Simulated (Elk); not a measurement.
# SiRu (Pm-3m) in Elk: a series of runs, part 2 of 2

Elk 11.2.3 (patched build). The steps go on from the part before.

### Step 3. Equation of state, PBEsol, 11.90 Å³/atom (volume scaled by 0.96)

Input file elk.in:

```
tasks
  0

xctype
  22

rgkmax
  10.0

gmaxvr
  20.0

lmaxapw
  10

lmaxo
  8

nrmtscf
  1.5

nxlo
  2

lorbcnd
  .true.

nempty
  8

epspot
  1e-06

epsengy
  1e-05

maxscl
  120

stype
  3

swidth
  0.001837466

tforce
  .true.

sppath
  './'

avec
  5.43619811554 0.00000000000 0.00000000000
  0.00000000000 5.43619811554 0.00000000000
  0.00000000000 0.00000000000 5.43619811554

atoms
  2
  'Ru.in'
  1
  0.0000000000 0.0000000000 0.0000000000   0.000 0.000 0.000
  'Si.in'
  1
  0.5000000000 0.5000000000 0.5000000000   0.000 0.000 0.000

ngridk
  9 9 9
```

Input file Ru.in:

```
 'Ru'                                       : spsymb
 'ruthenium'                                : spname
  -44.0000                                  : spzn
   184239.3393                              : spmass
  0.301511E-06    2.4200    45.0592    600    : rminsp, rmt, rmaxsp, nrmt
  15                                        : nstsp
   1   0   1   2.00000  T                   : nsp, lsp, ksp, occsp, spcore
   2   0   1   2.00000  T
   2   1   1   2.00000  T
   2   1   2   4.00000  T
   3   0   1   2.00000  T
   3   1   1   2.00000  T
   3   1   2   4.00000  T
   3   2   2   4.00000  T
   3   2   3   6.00000  T
   4   0   1   2.00000  F
   4   1   1   2.00000  F
   4   1   2   4.00000  F
   4   2   2   4.00000  F
   4   2   3   3.00000  F
   5   0   1   1.00000  F
   1                                        : apword
    0.1500   0  F                           : apwe0, apwdm, apwve
   0                                        : nlx
   6                                        : nlorb
   0   2                                    : lorbl, lorbord
    0.1500   0  F                           : lorbe0, lorbdm, lorbve
    0.1500   1  F
   1   2                                    : lorbl, lorbord
    0.1500   0  F                           : lorbe0, lorbdm, lorbve
    0.1500   1  F
   2   2                                    : lorbl, lorbord
    0.1500   0  F                           : lorbe0, lorbdm, lorbve
    0.1500   1  F
   0   2                                    : lorbl, lorbord
    0.1500   0  F                           : lorbe0, lorbdm, lorbve
   -2.8048   0  T
   1   2                                    : lorbl, lorbord
    0.1500   0  F                           : lorbe0, lorbdm, lorbve
   -1.6670   0  T
   2   2                                    : lorbl, lorbord
    0.1500   0  F                           : lorbe0, lorbdm, lorbve
   -0.1922   0  T
```

Input file Si.in:

```
 'Si'                                       : spsymb
 'silicon'                                  : spname
  -14.0000                                  : spzn
   51196.73458                              : spmass
  0.534522E-06    2.0500    46.0261    400    : rminsp, rmt, rmaxsp, nrmt
   7                                        : nstsp
   1   0   1   2.00000  T                   : nsp, lsp, ksp, occsp, spcore
   2   0   1   2.00000  T
   2   1   1   2.00000  T
   2   1   2   4.00000  T
   3   0   1   2.00000  F
   3   1   1   1.00000  F
   3   1   2   1.00000  F
   1                                        : apword
    0.1500   0  F                           : apwe0, apwdm, apwve
   0                                        : nlx
  3    : nlorb
   0   2                                    : lorbl, lorbord
    0.1500   0  F                           : lorbe0, lorbdm, lorbve
    0.1500   1  F
   1   2                                    : lorbl, lorbord
    0.1500   0  F                           : lorbe0, lorbdm, lorbve
    0.1500   1  F
   2   2
    0.3000   0  F
    0.3000   1  F
```

Potentials or basis: APW+lo converged.

Command:

```sh
$ OMP_NUM_THREADS=2 elk
```

Hardware: 2 threads of Arm Neoverse V1, shared host.

Results (log left out):

```yaml
Free_energy: -131135.3896 eV
Band_gap_on_the_k_mesh: none (metal or under the smearing width)
Density_of_states_at_the_Fermi_level: 0.42 states/eV per cell
```

Caveat: some core charge leaks from the spheres.

### Step 4. Equation of state, PBEsol, 12.15 Å³/atom (volume scaled by 0.98)

elk.in: that of step 3 with these lines changed.

```diff
@@ -52,5 +52,5 @@
 avec
-  5.43619811554 0.00000000000 0.00000000000
-  0.00000000000 5.43619811554 0.00000000000
-  0.00000000000 0.00000000000 5.43619811554
+  5.47369032173 0.00000000000 0.00000000000
+  0.00000000000 5.47369032173 0.00000000000
+  0.00000000000 0.00000000000 5.47369032173
```

Ru.in is that of step 3.

Si.in is that of step 3.

Command:

```sh
$ OMP_NUM_THREADS=2 elk
```

It converged, with:

- Free energy: -131135.4132 eV
- Band gap on the k mesh: none (metal or under the smearing width)
- Density of states at the Fermi level: 0.39 states/eV per cell

Caveat: some core charge leaks from the spheres.

### Step 5. Equation of state, PBEsol, 12.40 Å³/atom

elk.in: that of step 4 with these lines changed.

```diff
@@ -52,5 +52,5 @@
 avec
-  5.47369032173 0.00000000000 0.00000000000
-  0.00000000000 5.47369032173 0.00000000000
-  0.00000000000 0.00000000000 5.47369032173
+  5.51067583773 0.00000000000 0.00000000000
+  0.00000000000 5.51067583773 0.00000000000
+  0.00000000000 0.00000000000 5.51067583773
```

Ru.in is that of step 4.

Si.in is that of step 4.

Command:

```sh
$ OMP_NUM_THREADS=2 elk
```

It converged, with:

| Quantity | Value |
| --- | --- |
| Free energy | -131135.4179 eV |
| Band gap on the k mesh | none (metal or under the smearing width) |
| Density of states at the Fermi level | 0.38 states/eV per cell |

Caveat: some core charge leaks from the spheres.

### Step 6. Equation of state, PBEsol, 12.65 Å³/atom (volume scaled by 1.02)

elk.in: that of step 5 with these lines changed.

```diff
@@ -52,5 +52,5 @@
 avec
-  5.51067583773 0.00000000000 0.00000000000
-  0.00000000000 5.51067583773 0.00000000000
-  0.00000000000 0.00000000000 5.51067583773
+  5.54717144336 0.00000000000 0.00000000000
+  0.00000000000 5.54717144336 0.00000000000
+  0.00000000000 0.00000000000 5.54717144336
```

Ru.in is that of step 5.

Si.in is that of step 5.

Potentials or basis: APW+lo converged.

Command:

```sh
$ OMP_NUM_THREADS=2 elk
```

Hardware: 2 threads of Arm Neoverse V1, shared host.

Results (log left out):

- Free energy: -131135.4057 eV
- Band gap on the k mesh: none (metal or under the smearing width)
- Density of states at the Fermi level: 0.39 states/eV per cell

Caveat: some core charge leaks from the spheres.

### Step 7. Equation of state, PBEsol, 12.89 Å³/atom (volume scaled by 1.04)

elk.in: that of step 6 with these lines changed.

```diff
@@ -52,5 +52,5 @@
 avec
-  5.54717144336 0.00000000000 0.00000000000
-  0.00000000000 5.54717144336 0.00000000000
-  0.00000000000 0.00000000000 5.54717144336
+  5.58319304635 0.00000000000 0.00000000000
+  0.00000000000 5.58319304635 0.00000000000
+  0.00000000000 0.00000000000 5.58319304635
```

Ru.in is that of step 6.

Si.in is that of step 6.

Command:

```sh
$ OMP_NUM_THREADS=2 elk
```

The run converged. Its results:

* Free energy: -131135.3783 eV
* Band gap on the k mesh: none (metal or under the smearing width)
* Density of states at the Fermi level: 0.40 states/eV per cell

Caveat: some core charge leaks from the spheres.

### Step 8. Equation of state, PBEsol, 13.14 Å³/atom (volume scaled by 1.06)

elk.in: that of step 7 with these lines changed.

```diff
@@ -52,5 +52,5 @@
 avec
-  5.58319304635 0.00000000000 0.00000000000
-  0.00000000000 5.58319304635 0.00000000000
-  0.00000000000 0.00000000000 5.58319304635
+  5.61875574427 0.00000000000 0.00000000000
+  0.00000000000 5.61875574427 0.00000000000
+  0.00000000000 0.00000000000 5.61875574427
```

Ru.in is that of step 7.

Si.in is that of step 7.

Command:

```sh
$ OMP_NUM_THREADS=2 elk
```

Hardware: 2 threads of Arm Neoverse V1, shared host.

Results (log left out):

- Free energy: -131135.3372 eV
- Band gap on the k mesh: none (metal or under the smearing width)
- Density of states at the Fermi level: 0.41 states/eV per cell

Caveat: some core charge leaks from the spheres.

### Step 9. Equation of state, PBEsol

Potentials or basis: APW+lo converged.

No new run: the results of the series are fitted here.

What came out:

```
Equilibrium volume                      : 12.34 Å³/atom
Bulk modulus                            : 279 GPa
Pressure derivative of the bulk modulus : 4.3
```

Energy against volume, from the lowest point:
```
volume (Å³/atom)  energy (meV/atom)
          11.655              36.38
          11.903              14.14
          12.151               2.35
          12.399               0.00
          12.647               6.12
          12.895              19.82
          13.143              40.33
```
